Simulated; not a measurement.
# LaP (Fm-3m): further runs

Runs on LaP. Level: LDA. Tasks: phonons, elastic constants.

Everything below comes from runs of the program. Logs are shortened: lines on timing, memory, paths and dates and some standing lists are left out, and cuts for length are marked.

### 1 The crystal as given

The structure is cubic, space group Fm-3m (No. 225). The conventional cell has a = 6.025 Å, b = 6.025 Å, c = 6.025 Å, α = 90.00°, β = 90.00°, γ = 90.00°. La (site symmetry m-3m) has 6 P at 3.01 Å as nearest neighbours. P (site symmetry m-3m) is surrounded by 6 La at 3.01 Å.

### 2 Phonons, LDA

Input file input.yaml:

```yaml
crystal:
  lattice:
    - [0.0, 3.0125, 3.0125]
    - [3.0125, 0.0, 3.0125]
    - [3.0125, 3.0125, 0.0]
  atoms:
    - { symbol: La, position: [0.0, 0.0, 0.0] }
    - { symbol: P, position: [0.5, 0.5, 0.5] }
hamiltonian:
  xc: lda
  pseudopotentials: { kind: paw }
kpoints:
  mp_grid: { grid: [6, 6, 6] }
scf:
  occupations: { method: fermi_dirac, width: 0.05 }
phonons:
  method: dfpt
```

Potentials or basis: built-in PAW.

Launch:

```bash
dft run input.yaml --threads 2 --pin off --max-ram 5632MiB --backend cpu --events-out ev --progress --plain --runs-dir out
```

What it wrote:

```text
Warning: RAYON_NUM_THREADS=2 ignored (pool sized by the plan → 2); use --threads N
Engine: dft, x86_64-unknown-linux-gnu
Pseudopotentials: kind: paw
Pseudopotential: La, paw, valence charge 11, recommended cutoff 420 eV (normal), La.paw
Pseudopotential: P, paw, valence charge 5, recommended cutoff 420 eV (normal), P.paw
Functional definition: SPW92
  exchange = slater_x
  correlation = pw_c
Crystal: 2 atoms, lattice volume = 54.678 Å³
Basis set: ecut = 420 eV, 1067 PW (Γ), exchange–correlation on 60×60×60 points (8 copies of the dense FFT grid, shifted against one another)
Bands: 12, of which v1, the nominal top of the filled ones, is band 8 counted from 1 (7 counted from 0)
Symmetry: 48 space group operations
k-points: 30 of 216 (irreducible under 8 space group operations, time reversal used)
Non-local potential: La, projectors of the file, l = 0: 3, l = 1: 2, l = 2: 2, l = 3: 3
Non-local potential: P, projectors of the file, l = 0: 2, l = 1: 2, l = 2: 2
PAW form: soft (Blöchl's): semilocal exchange-correlation on the pseudo side does not see the compensation charge
PAW frozen core: La, regenerated for the run's functional, and the local potential with it (the file was generated under x = pbe(κ = 0.804, μ = 0.2195149727645171), c = pbe(β = 0.06672455060314922))
PAW frozen core: P, regenerated for the run's functional, and the local potential with it (the file was generated under x = pbe(κ = 0.804, μ = 0.2195149727645171), c = pbe(β = 0.06672455060314922))
PAW one-centre angular grid: La, 590 points (default); XC on 64 Gauss nodes
PAW one-centre angular grid: P, 110 points (default); XC on 64 Gauss nodes
Initial density: superposition of atomic densities (neutral atoms: chi_scale 0, normalization atom), corrected by the library's trained network
Initial wavefunctions: pseudopotential atomic-orbital guess
Functional: x = slater, c = lda
SCF iter   1: F=—  HF=-6805.182367 eV  |F-HF|=—  |Δ(HF+E_count)|=         —  Δρ=4.19e-3  dr2=7.54e-3  ethr=1.77e-3  ⟨swp⟩=4.9  Hψ=1944  notcnv=0
preconditioner: auto → none  [insulator: Δε(μ)=0.194 eV  Ē_g=10.739 eV  σ=0.050 eV  W_gap=0.73  n_scr=14 (ndim 8)  ℏωp=18.8 eV  f_vac=0.000  D(μ)=0.32/eV (n_scr^D=0)  ε∞_Penn≈4.1]
SCF iter   2: F=—  HF=-6805.179926 eV  |F-HF|=—  |Δ(HF+E_count)|=   2.44e-3  Δρ=1.96e-3  dr2=1.70e-3  ethr=4.71e-5  ⟨swp⟩=2.7  Hψ=997  notcnv=0
SCF iter   3: F=—  HF=-6805.179599 eV  |F-HF|=—  |Δ(HF+E_count)|=   3.28e-4  Δρ=1.03e-3  dr2=4.64e-4  ethr=1.07e-5  ⟨swp⟩=2.0  Hψ=578  notcnv=0
SCF iter   4: F=—  HF=-6805.179535 eV  |F-HF|=—  |Δ(HF+E_count)|=   6.40e-5  Δρ=2.86e-4  dr2=2.51e-5  ethr=2.90e-6  ⟨swp⟩=2.3  Hψ=458  notcnv=0
SCF iter   5: F=—  HF=-6805.179533 eV  |F-HF|=—  |Δ(HF+E_count)|=   1.52e-6  Δρ=4.15e-5  dr2=4.14e-7  ethr=1.57e-7  ⟨swp⟩=2.2  Hψ=464  notcnv=0
SCF iter   6: F=—  HF=-6805.179533 eV  |F-HF|=—  |Δ(HF+E_count)|=   1.64e-7  Δρ=3.91e-6  dr2=3.93e-9  ethr=2.59e-9  ⟨swp⟩=2.5  Hψ=561  notcnv=0
SCF iter   7: F=—  HF=-6805.179533 eV  |F-HF|=—  |Δ(HF+E_count)|=  1.00e-10  Δρ=1.21e-6  dr2=2.39e-10  ethr=2.46e-11  ⟨swp⟩=2.1  Hψ=599  notcnv=0
SCF iter   8: F=—  HF=-6805.179533 eV  |F-HF|=—  |Δ(HF+E_count)|=  3.27e-11  Δρ=2.59e-7  dr2=1.10e-11  ethr=1.50e-12  ⟨swp⟩=2.5  Hψ=601  notcnv=0
SCF iter   9: F=-6805.179533 eV  HF=-6805.179533 eV  |F-HF|=1.82e-12  |Δ(HF+E_count)|=  1.82e-12  Δρ=2.66e-8  dr2=1.78e-13  ethr=1.00e-12  ⟨swp⟩=6.8  Hψ=2078  notcnv=0
SCF 1 converged in 9 iterations: F = -6805.179533 eV  dr2 = 1.78e-13
DFPT response loops at Γ: preconditioner auto → Kerker (q_TF=auto, 2.223 Å⁻¹) (partly filled bands, converged f_vac=0.000); β = 1.00, the filter's whole step (`scf.mixing.beta` (0.50) is not read by the response loops under this deck's `scf.mixing.preconditioner`; to damp them name `kerker` or `kerker_dos`, under which they read `scf.mixing.beta`, and type it under 1.00, their step now; both keys bind the ground state too); Broyden in place of MSR1
SCF converged after 9 iterations
Free energy (F): -6805.179533 eV
Harris-Foulkes:  -6805.179533 eV  (|F-HF|=1.82e-12)
Internal energy: -6805.176503 eV  (E = F + TS)
E sigma→0 (E₀):  -6805.178018 eV
Entropy (-TS):   -0.003030 eV (-1.515 meV/atom)
Fermi energy:    8.756192 eV
--- Per-component energies (eV) ---
  E_band       = -41.190239
  E_kinetic    = 261.397159
  E_local      = -396.556730  (includes V_loc(G=0)·N_el)
  E_nonlocal   = 134.990098
  E_hartree    = 121.528624
  E_xc         = -199.486524
  E_vxc        = -208.191532  (∫ρ·V_xc dr)
  E_paw        = -5784.329772  (= ΣΔE_a)
  E_vpaw       = -75.886484  (= ΣTr[D̂ρ^β])
  E_aug_tail   = 0.000003  (compensation charges beyond the density's cutoff)
  E_ewald      = -943.159428
  E_core_change = 0.440068  (= ΣΔE_core)
  E_smearing   = -0.003030  (= −TS)
  E_closure    = 0.000000  (closes the sum)
  Σ components = -6805.179533   (vs F -6805.179533, Δ=0.00e0)
--- Band table (eV; the first three rows and the last of 30) ---
  k-point 0: bands = ["-23.0380", "-6.5039", "-6.5039", "-6.5039", "-0.4101", "8.8302", "8.8302", "8.8302", "10.4575", "10.4575", "10.4575", "11.2414"]
  k-point 1: bands = ["-23.0260", "-6.6976", "-6.5172", "-6.5172", "-0.0505", "7.7587", "8.1731", "8.1731", "10.4603", "10.7894", "10.7894", "11.5253"]
  k-point 2: bands = ["-23.0016", "-7.0439", "-6.5434", "-6.5434", "0.6906", "6.2968", "7.3710", "7.3710", "10.7784", "11.2612", "11.2612", "11.6364"]
  k-point 29: bands = ["-22.9741", "-6.9382", "-6.7845", "-6.7471", "0.2753", "7.4024", "7.7813", "7.8588", "10.1017", "11.3088", "11.5526", "11.5975"]
--- Phonons (Γ-DFPT): 2 representative perturbations + reference, on 30 of 216 k-points (Σ response iterations 6) ---
  k mesh reduced under 8 symmetry operations, with k and −k counted as one. Each operation leaves every solved perturbation unchanged. A smaller set is not used because it would not reduce the number of displacements times k-points to solve
  ASR residual: 4.615e-5 → 0.000e0 eV/Å²; symmetrization residual: 8.900e-7 eV/Å²
  ASR residual per site (eV/Å²): 4.61e-5 9.19e-6
  Γ frequencies (cm⁻¹): 0.00 0.00 0.00 131.23 131.23 131.23
  non-analytic LO–TO correction: not included (Born effective charges unavailable; polar crystals: no LO–TO splitting at Γ)
```

Wall time 3.6 s (2 threads of Intel Xeon Platinum 8259CL at 2.50GHz (Skylake/Cascade Lake), shared host); peak memory 0.47 GiB.

What came out:

| Property | Result |
| --- | --- |
| Free energy | -6805.1795 eV |
| Band gap on the k mesh | none (metal or under the smearing width) |
| Highest phonon frequency at Γ | 131 cm⁻¹ |

Phonon frequencies in cm⁻¹ (negative: imaginary):
```tsv
q point	frequencies
(0.000, 0.000, 0.000)	0 0 0 131 131 131
```

Caveat: the PAW data sets come from PBE, with cores solved anew for the run's functional, which leaves a small shift of forces and pressure. Spin-orbit coupling is left out, which matters for the levels of La.

### 3 Elastic constants, LDA

Changes to input.yaml since step 2:

```diff
@@ -15,3 +15,7 @@
   occupations: { method: fermi_dirac, width: 0.05 }
-phonons:
-  method: dfpt
+output:
+  forces: true
+  stress: true
+elastic:
+  mode: relaxed_ion
+  stencil: two_point
```

Potentials or basis: built-in PAW.

Launch:

```bash
dft run input.yaml --threads 2 --pin off --max-ram 5632MiB --backend cpu --events-out ev --progress --plain --runs-dir out
```

Run time: 4.1 s. Hardware: 2 threads of Intel Xeon Platinum 8259CL at 2.50GHz (Skylake/Cascade Lake), shared host; peak memory 0.41 GiB.

It converged, with:

```yaml
Free_energy: -6805.1795 eV
Pressure: -3.2 GPa
Band_gap_on_the_k_mesh: none (metal or under the smearing width)
Elastic_constants_C11_C12_C44: 157, 25, 33 GPa
Voigt_bulk_modulus: 69 GPa
```

Levels at points of the mesh, in eV from the Fermi level:
```csv
k point,band 4,band 5,band 6,band 7,band 8,band 9,band 10,band 11,band 12
"(0.00, 0.00, 0.00)",-15.26,-9.17,0.07,0.07,0.07,1.70,1.70,1.70,2.49
"(0.00, 0.00, -0.50)",-15.31,-7.66,-3.10,-1.68,-1.68,2.35,2.62,2.62,2.90
"(0.00, -0.50, -0.50)",-15.46,-8.78,-0.89,-0.18,-0.12,-0.12,2.76,2.79,2.86
```

Elastic tensor in Voigt notation (GPa, in the Cartesian axes of the cell as first typed):
```
157  25  25   0   0   0
 25 157  25   0   0   0
 25  25 157   0   0   0
  0   0   0  33   0   0
  0   0   0   0  33   0
  0   0   0   0   0  33
```

Caveat: the cell is more than 3 GPa from zero pressure, which shifts response properties; elastic constants of metals need much finer meshes, so these are rough; the PAW data sets come from PBE, with cores solved anew for the run's functional, which leaves a small shift of forces and pressure.
